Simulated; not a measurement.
Input file:

```yaml
crystal:
  lattice:
    - [3.503502016, 0.0, 0.0]
    - [0.0, 3.503502016, 0.0]
    - [0.0, 0.0, 4.4350336488]
  atoms:
    - { symbol: Fe, position: [0.0, 0.0, 0.0] }
    - { symbol: Fe, position: [0.5, 0.5, 0.0] }
    - { symbol: S, position: [0.0, 0.5, 0.2673808799] }
    - { symbol: S, position: [0.5, 0.0, 0.7326191201] }
basis:
  ecutwfc: 420
kpoints:
  mp_grid: { grid: [12, 12, 10] }
hamiltonian:
  xc: pbe
  dispersion: d3bj
scf:
  occupations: { method: gaussian, width: 0.1 }
output:
  forces: true
  stress: true
  eigenvalues: true
relax:
  adjacent_minimum: "off"
  f_tol: 0.01
  max_steps: 30
  cell: { stress_tol: 0.1, fix: [volume] }
```

Command:
```bash
dft run input.yaml --threads 1 --pin off --max-ram 2560MiB --backend cpu --events-out ev --progress --plain --runs-dir out
```

The calculation used DFT PBE+D3(BJ), scalar-relativistic, plane waves, PAW.

From the run's log, abridged:

```
Pseudopotentials: kind: paw
Pseudopotential: Fe, paw, valence charge 16, recommended cutoff 420 eV (normal)
Pseudopotential: S, paw, valence charge 6, recommended cutoff 420 eV (normal)
Functional definition: PBE
Crystal: 4 atoms, lattice volume = 54.438 Å³
Basis set: ecut = 420 eV, 1035 PW (Γ), exchange–correlation on 48×48×60 points (8 copies of the dense FFT grid, shifted against one another)
Bands: 27, of which v1, the nominal top of the filled ones, is band 22 counted from 1 (21 counted from 0)
Symmetry: 16 space group operations
Space group: P4/nmm (ITA 129), of the structure as read, at distance tolerance 3.8e-5 Å
k-points: 168 of 1440
Initial density: superposition of atomic densities (neutral atoms: chi_scale 0, normalization atom), corrected by the library's trained network
Initial wavefunctions: pseudopotential atomic-orbital guess
Functional: x = pbe(κ = 0.804, μ = 0.21951497), c = pbe(β = 0.06672455)
SCF iter   1: F=—  HF=-10768.199365 eV  |F-HF|=—  |Δ(HF+E_count)|=         —  Δρ=8.52e-3  dr2=1.47e-2  ethr=1.77e-3  ⟨swp⟩=5.1  Hψ=18978  notcnv=0
SCF iter   2: F=—  HF=-10768.193102 eV  |F-HF|=—  |Δ(HF+E_count)|=   6.26e-3  Δρ=3.34e-3  dr2=2.70e-3  ethr=3.33e-5  ⟨swp⟩=2.2  Hψ=8044  notcnv=0
SCF iter   3: F=—  HF=-10768.193181 eV  |F-HF|=—  |Δ(HF+E_count)|=   7.99e-5  Δρ=1.04e-3  dr2=4.67e-4  ethr=6.13e-6  ⟨swp⟩=2.1  Hψ=6258  notcnv=0
SCF iter   4: F=—  HF=-10768.193222 eV  |F-HF|=—  |Δ(HF+E_count)|=   4.02e-5  Δρ=3.21e-4  dr2=7.36e-5  ethr=1.06e-6  ⟨swp⟩=2.2  Hψ=6511  notcnv=0
SCF iter   5: F=—  HF=-10768.193401 eV  |F-HF|=—  |Δ(HF+E_count)|=   1.79e-4  Δρ=1.55e-4  dr2=9.17e-6  ethr=1.67e-7  ⟨swp⟩=2.3  Hψ=5548  notcnv=0
SCF iter   6: F=—  HF=-10768.193402 eV  |F-HF|=—  |Δ(HF+E_count)|=   1.55e-6  Δρ=3.09e-5  dr2=4.41e-7  ethr=2.08e-8  ⟨swp⟩=2.1  Hψ=6315  notcnv=0
SCF iter   7: F=-10768.193402 eV  HF=-10768.193403 eV  |F-HF|=5.05e-8  |Δ(HF+E_count)|=   2.19e-7  Δρ=1.43e-5  dr2=8.20e-8  ethr=2.27e-10  ⟨swp⟩=7.7  Hψ=20241  notcnv=0
SCF 1 converged in 7 iterations: F = -10768.193402 eV  dr2 = 8.20e-8
relax step   1: F+E_penalty+E_count = -10768.19340247 eV  Δ(F+E_penalty+E_count) = +0.000e0 eV  max|allowed force component| = 5.246e-1 eV/Å  Δτ_max = 0.0000 Å  P = +11.760 GPa  Ω = 54.438 Å³  fix = [volume]  reactions: volume +11.760 GPa (7 SCF iters, dr2 threshold 1.00e-7 eV, accepted)
Basis set: ecut = 420 eV, 1043 PW (Γ), exchange–correlation on 48×48×60 points (8 copies of the dense FFT grid, shifted against one another)
Initial density: handed on by an earlier stage of this run
Initial wavefunctions: those handed on with the density
SCF iter   1: F=—  HF=-10768.211853 eV  |F-HF|=—  |Δ(HF+E_count)|=         —  Δρ=1.55e-3  dr2=6.78e-4  ethr=1.56e-6  ⟨swp⟩=2.2  Hψ=25868  notcnv=0
SCF iter   2: F=—  HF=-10768.211773 eV  |F-HF|=—  |Δ(HF+E_count)|=   7.99e-5  Δρ=9.21e-4  dr2=2.68e-4  ethr=1.54e-6  ⟨swp⟩=1.0  Hψ=4536  notcnv=0
SCF iter   3: F=—  HF=-10768.211874 eV  |F-HF|=—  |Δ(HF+E_count)|=   1.00e-4  Δρ=1.46e-4  dr2=1.15e-5  ethr=6.09e-7  ⟨swp⟩=2.0  Hψ=6594  notcnv=0
SCF iter   4: F=—  HF=-10768.211875 eV  |F-HF|=—  |Δ(HF+E_count)|=   1.00e-6  Δρ=7.62e-5  dr2=1.80e-6  ethr=2.62e-8  ⟨swp⟩=2.1  Hψ=5802  notcnv=0
SCF iter   5: F=-10768.211875 eV  HF=-10768.211875 eV  |F-HF|=8.85e-8  |Δ(HF+E_count)|=   1.28e-7  Δρ=1.75e-5  dr2=1.33e-7  ethr=4.08e-9  ⟨swp⟩=2.1  Hψ=6178  notcnv=0
SCF iter   6: F=-10768.211875 eV  HF=-10768.211875 eV  |F-HF|=1.96e-9  |Δ(HF+E_count)|=   1.00e-7  Δρ=3.63e-6  dr2=8.08e-9  ethr=3.03e-10  ⟨swp⟩=3.0  Hψ=15922  notcnv=0
SCF 2 converged in 6 iterations: F = -10768.211875 eV  dr2 = 8.08e-9
relax step   2: F+E_penalty+E_count = -10768.21187472 eV  Δ(F+E_penalty+E_count) = -1.847e-2 eV  max|allowed force component| = 1.191e-1 eV/Å  Δτ_max = 0.0196 Å  P = +9.225 GPa  Ω = 54.438 Å³  energy of the carried Pulay correction = +7.193e-18 eV  fix = [volume]  reactions: volume +9.225 GPa (6 SCF iters, dr2 threshold 4.00e-7 eV, accepted)
Basis set: ecut = 420 eV, 1059 PW (Γ), exchange–correlation on 48×48×60 points (8 copies of the dense FFT grid, shifted against one another)
SCF iter   1: F=—  HF=-10768.214153 eV  |F-HF|=—  |Δ(HF+E_count)|=         —  Δρ=8.34e-4  dr2=2.44e-4  ethr=5.68e-7  ⟨swp⟩=2.0  Hψ=25982  notcnv=0
SCF iter   2: F=—  HF=-10768.214217 eV  |F-HF|=—  |Δ(HF+E_count)|=   6.40e-5  Δρ=4.77e-4  dr2=8.96e-5  ethr=5.55e-7  ⟨swp⟩=1.0  Hψ=4536  notcnv=0
SCF iter   3: F=—  HF=-10768.214198 eV  |F-HF|=—  |Δ(HF+E_count)|=   1.89e-5  Δρ=8.44e-5  dr2=4.89e-6  ethr=2.04e-7  ⟨swp⟩=2.0  Hψ=6585  notcnv=0
SCF iter   4: F=—  HF=-10768.214197 eV  |F-HF|=—  |Δ(HF+E_count)|=   5.39e-7  Δρ=3.40e-5  dr2=4.95e-7  ethr=1.11e-8  ⟨swp⟩=2.6  Hψ=6821  notcnv=0
SCF iter   5: F=-10768.214197 eV  HF=-10768.214197 eV  |F-HF|=4.31e-9  |Δ(HF+E_count)|=   5.20e-8  Δρ=9.25e-6  dr2=3.64e-8  ethr=1.13e-9  ⟨swp⟩=2.1  Hψ=6364  notcnv=0
SCF iter   6: F=-10768.214197 eV  HF=-10768.214197 eV  |F-HF|=1.12e-9  |Δ(HF+E_count)|=   1.12e-8  Δρ=3.12e-6  dr2=4.40e-9  ethr=8.28e-11  ⟨swp⟩=2.9  Hψ=14957  notcnv=0
SCF 3 converged in 6 iterations: F = -10768.214197 eV  dr2 = 4.40e-9
relax step   3: F+E_penalty+E_count = -10768.21419727 eV  Δ(F+E_penalty+E_count) = -2.323e-3 eV  max|allowed force component| = 2.028e-2 eV/Å  Δτ_max = 0.0069 Å  P = +8.162 GPa  Ω = 54.438 Å³  energy of the carried Pulay correction = -3.596e-18 eV  fix = [volume]  reactions: volume +8.162 GPa (6 SCF iters, dr2 threshold 4.00e-7 eV, accepted)
Basis set: ecut = 420 eV, 1075 PW (Γ), exchange–correlation on 48×48×60 points (8 copies of the dense FFT grid, shifted against one another)
SCF iter   1: F=—  HF=-10768.214295 eV  |F-HF|=—  |Δ(HF+E_count)|=         —  Δρ=4.15e-4  dr2=4.51e-5  ethr=9.12e-8  ⟨swp⟩=3.0  Hψ=23994  notcnv=0
SCF iter   2: F=—  HF=-10768.214382 eV  |F-HF|=—  |Δ(HF+E_count)|=   8.68e-5  Δρ=1.79e-4  dr2=1.27e-5  ethr=9.12e-8  ⟨swp⟩=1.0  Hψ=4536  notcnv=0
SCF iter   3: F=—  HF=-10768.214379 eV  |F-HF|=—  |Δ(HF+E_count)|=   3.16e-6  Δρ=4.53e-5  dr2=1.57e-6  ethr=2.89e-8  ⟨swp⟩=2.3  Hψ=6664  notcnv=0
SCF iter   4: F=—  HF=-10768.214378 eV  |F-HF|=—  |Δ(HF+E_count)|=   4.25e-7  Δρ=1.43e-5  dr2=1.58e-7  ethr=3.58e-9  ⟨swp⟩=2.2  Hψ=6449  notcnv=0
SCF iter   5: F=-10768.214378 eV  HF=-10768.214378 eV  |F-HF|=2.45e-9  |Δ(HF+E_count)|=   1.42e-8  Δρ=5.35e-6  dr2=1.03e-8  ethr=3.60e-10  ⟨swp⟩=2.1  Hψ=6286  notcnv=0
SCF iter   6: F=-10768.214378 eV  HF=-10768.214378 eV  |F-HF|=4.67e-10  |Δ(HF+E_count)|=   1.15e-9  Δρ=1.92e-6  dr2=2.02e-9  ethr=2.34e-11  ⟨swp⟩=2.6  Hψ=15497  notcnv=0
SCF 4 converged in 6 iterations: F = -10768.214378 eV  dr2 = 2.02e-9
relax step   4: F+E_penalty+E_count = -10768.21437845 eV  Δ(F+E_penalty+E_count) = -1.812e-4 eV  max|allowed force component| = 1.460e-2 eV/Å  Δτ_max = 0.0003 Å  P = +8.029 GPa  Ω = 54.438 Å³  fix = [volume]  reactions: volume +8.029 GPa (6 SCF iters, dr2 threshold 1.20e-7 eV, accepted)
SCF iter   1: F=—  HF=-10768.214305 eV  |F-HF|=—  |Δ(HF+E_count)|=         —  Δρ=2.09e-4  dr2=9.01e-6  ethr=1.89e-8  ⟨swp⟩=3.0  Hψ=23746  notcnv=0
SCF iter   2: F=—  HF=-10768.214400 eV  |F-HF|=—  |Δ(HF+E_count)|=   9.48e-5  Δρ=8.20e-5  dr2=2.18e-6  ethr=1.89e-8  ⟨swp⟩=1.0  Hψ=4536  notcnv=0
SCF iter   3: F=—  HF=-10768.214399 eV  |F-HF|=—  |Δ(HF+E_count)|=   4.88e-7  Δρ=2.24e-5  dr2=3.18e-7  ethr=4.96e-9  ⟨swp⟩=2.1  Hψ=6554  notcnv=0
SCF iter   4: F=—  HF=-10768.214399 eV  |F-HF|=—  |Δ(HF+E_count)|=   8.13e-8  Δρ=6.46e-6  dr2=3.58e-8  ethr=7.22e-10  ⟨swp⟩=2.0  Hψ=5783  notcnv=0
SCF iter   5: F=-10768.214399 eV  HF=-10768.214399 eV  |F-HF|=9.99e-10  |Δ(HF+E_count)|=   2.89e-9  Δρ=2.59e-6  dr2=2.95e-9  ethr=8.13e-11  ⟨swp⟩=2.4  Hψ=6514  notcnv=0
SCF iter   6: F=-10768.214399 eV  HF=-10768.214399 eV  |F-HF|=1.29e-10  |Δ(HF+E_count)|=  4.18e-11  Δρ=1.00e-6  dr2=4.52e-10  ethr=6.71e-12  ⟨swp⟩=2.7  Hψ=16780  notcnv=0
SCF 5 converged in 6 iterations: F = -10768.214399 eV  dr2 = 4.52e-10
relax step   5: F+E_penalty+E_count = -10768.21439936 eV  Δ(F+E_penalty+E_count) = -2.091e-5 eV  max|allowed force component| = 2.448e-3 eV/Å  Δτ_max = 0.0009 Å  P = +8.049 GPa  Ω = 54.438 Å³  energy of the carried Pulay correction = +7.193e-18 eV  fix = [volume]  reactions: volume +8.049 GPa (6 SCF iters, dr2 threshold 1.33e-8 eV, accepted)
Initial wavefunctions: pseudopotential atomic-orbital guess (no wavefunctions were taken with the density)
SCF iter   1: F=—  HF=-10768.213265 eV  |F-HF|=—  |Δ(HF+E_count)|=         —  Δρ=5.44e-4  dr2=3.53e-6  ethr=1.97e-7  ⟨swp⟩=3.0  Hψ=31470  notcnv=0
SCF iter   2: F=—  HF=-10768.214263 eV  |F-HF|=—  |Δ(HF+E_count)|=   9.98e-4  Δρ=2.76e-4  dr2=9.75e-7  ethr=8.03e-9  ⟨swp⟩=2.0  Hψ=5759  notcnv=0
SCF iter   3: F=—  HF=-10768.214561 eV  |F-HF|=—  |Δ(HF+E_count)|=   2.98e-4  Δρ=1.60e-5  dr2=3.22e-8  ethr=2.22e-9  ⟨swp⟩=2.5  Hψ=6114  notcnv=0
SCF iter   4: F=—  HF=-10768.214562 eV  |F-HF|=—  |Δ(HF+E_count)|=   5.36e-7  Δρ=1.48e-6  dr2=6.04e-10  ethr=7.31e-11  ⟨swp⟩=2.3  Hψ=7224  notcnv=0
SCF iter   5: F=-10768.214562 eV  HF=-10768.214562 eV  |F-HF|=3.26e-10  |Δ(HF+E_count)|=  6.31e-10  Δρ=5.21e-7  dr2=1.37e-10  ethr=1.37e-12  ⟨swp⟩=2.1  Hψ=7770  notcnv=0
SCF iter   6: F=-10768.214562 eV  HF=-10768.214562 eV  |F-HF|=5.46e-12  |Δ(HF+E_count)|=  3.53e-10  Δρ=1.92e-7  dr2=1.57e-11  ethr=1.00e-12  ⟨swp⟩=2.2  Hψ=15767  notcnv=0
SCF 6 converged in 6 iterations: F = -10768.214562 eV  dr2 = 1.57e-11
SCF converged after 6 iterations
Free energy (F): -10768.214562 eV
Harris-Foulkes:  -10768.214562 eV  (|F-HF|=5.46e-12)
Internal energy: -10768.203250 eV  (E = F + TS)
E sigma→0 (E₀):  -10768.208906 eV
Entropy (-TS):   -0.011312 eV (-2.828 meV/atom)
Fermi energy:    13.140534 eV
--- Per-component energies (eV) ---
  E_band       = -539.092647
  E_kinetic    = 937.504339
  E_local      = -6523.026469  (includes V_loc(G=0)·N_el)
  E_nonlocal   = 488.049540
  E_hartree    = 2825.119279
  E_xc         = -435.848766
  E_vxc        = -486.596777  (∫ρ·V_xc dr)
  E_paw        = -3931.494695  (= ΣΔE_a)
  E_vpaw       = -605.263435  (= ΣTr[D̂ρ^β])
  E_aug_tail   = 0.001703  (compensation charges beyond the density's cutoff)
  E_ewald      = -4127.019079
  E_disp       = -1.489102  (pairwise vdW)
  E_smearing   = -0.011312  (= −TS)
--- Forces (eV/Å), atoms counted from 1 ---
  atom   1  Fe     0.00000000     0.00000000     0.00000000
  atom   2  Fe     0.00000000     0.00000000     0.00000000
  atom   3  S      0.00000000     0.00000000     0.00223893
  atom   4  S      0.00000000     0.00000000    -0.00223893
--- Stress (GPa, compression-positive) ---
        8.061944       0.000000       0.000000
        0.000000       8.061944       0.000000
        0.000000       0.000000       8.029861
  P = ⅓ Tr σ = 8.0512 GPa (80.512 kbar)
--- Band table (eV; the first three rows and the last of 168) ---
  k-point 0: bands = ["-73.7131", "-73.6528", "-40.0334", "-40.0334", "-39.7971", "-39.7971", "-39.6304", "-39.5686", "-2.6774", "-0.3313", "6.3253", "8.2289", "8.2289", "8.5456", "8.5456", "8.5630", "9.6684", "12.1603", "13.0706", "13.1591", "13.2636", "13.2636", "13.6060", "14.1427", "16.2453", "16.2453", "17.6094"]
  k-point 1: bands = ["-73.7131", "-73.6528", "-40.0334", "-40.0334", "-39.7971", "-39.7971", "-39.6305", "-39.5686", "-2.6284", "-0.3969", "6.3105", "8.0956", "8.0956", "8.5387", "8.6915", "8.6915", "9.6702", "12.1950", "13.0212", "13.0699", "13.2869", "13.2869", "13.7724", "14.1428", "16.1612", "16.1612", "17.8387"]
  k-point 2: bands = ["-73.7131", "-73.6528", "-40.0334", "-40.0334", "-39.7971", "-39.7971", "-39.6305", "-39.5687", "-2.4846", "-0.5848", "6.2839", "7.9037", "7.9037", "8.4593", "8.9163", "8.9163", "9.6749", "12.2893", "12.7863", "13.0676", "13.3569", "13.3569", "14.1250", "14.1428", "15.9370", "15.9370", "18.4177"]
  k-point 167: bands = ["-73.6824", "-73.6824", "-40.0713", "-40.0713", "-39.7722", "-39.7722", "-39.5983", "-39.5983", "-0.6128", "-0.6128", "6.7631", "6.7631", "7.6434", "7.6434", "8.7651", "8.7651", "11.3739", "11.3739", "11.4588", "11.4588", "12.0719", "12.0719", "12.7072", "12.7072", "14.5305", "14.5305", "21.3545"]
--- Relaxed structure (5 steps of the walk, 5 accepted, 1 SCFs on fresh bases) ---
  F+E_penalty+E_count = -10768.21456160 eV   max|allowed force component| = 2.239e-3 eV/Å   (the final SCF, on the basis selected at the relaxed cell)
  cell:  # Å, volume = 54.4379 Å³
    - [3.54052506, 0.0, 0.0]
    - [0.0, 3.54052506, 0.0]
    - [0.0, 0.0, 4.34276485]
  atoms:
    - { symbol: Fe, position: [0.0, 0.0, 0.0] }
    - { symbol: Fe, position: [0.5, 0.5, 0.0] }
    - { symbol: S, position: [0.0, 0.5, 0.27309109] }
    - { symbol: S, position: [0.5, 0.0, 0.72690890] }
```

The relaxation met its thresholds.

Time: 43 s on 1 thread of Intel(R) Xeon(R) Platinum 8559C (Emerald Rapids), on a shared host, peak memory 0.54 GiB.